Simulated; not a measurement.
Space group C222 (No. 21). a = 6.226 Å, b = 6.256 Å, c = 4.287 Å, α = 90.00°, β = 90.00°, γ = 90.00°
| atom | site | symmetry | x | y | z |
| --- | --- | --- | --- | --- | --- |
| Rb | 2a | 222 | 0.0000 | 0.0000 | 0.0000 |
| B | 2c | 222 | 0.5000 | 0.0000 | 0.5000 |
| H | 8l | 1 | 0.6140 | 0.8864 | 0.6648 |

Equation of state of this RbBH4 structure (not necessarily the ground state), with shape and atoms relaxed at each volume where symmetry leaves them free. Method: DFT PBE, scalar-relativistic, plane waves, PAW.

Plane waves to 420 eV, a k mesh through Γ of 6×6×6 on the computed 6-atom cell and Gaussian smearing (0.02 eV); no spin polarisation.

```
V (Å³/atom) E − E(largest V) (meV/atom) P (GPa) gap on mesh (eV)
     12.246                         5.37     2.15              5.41
     12.664                         0.70     1.47              5.43
     13.081                        -2.34     0.89              5.44
     13.499                        -4.00     0.41              5.46
     13.916                        -4.51    -0.01              5.46
     14.334                        -4.04    -0.34              5.43
     14.751                        -2.75    -0.63              5.33
     15.308                         0.00    -0.94              5.20
```

Question: Fit a third-order Birch–Murnaghan equation to E(V).

Answer: V0 = 13.91 Å³/atom, B0 = 12 GPa, B0' = 4.7.

Cost: 8 runs of about 3 core-minutes in all, on Arm Neoverse V2 (shared hosts).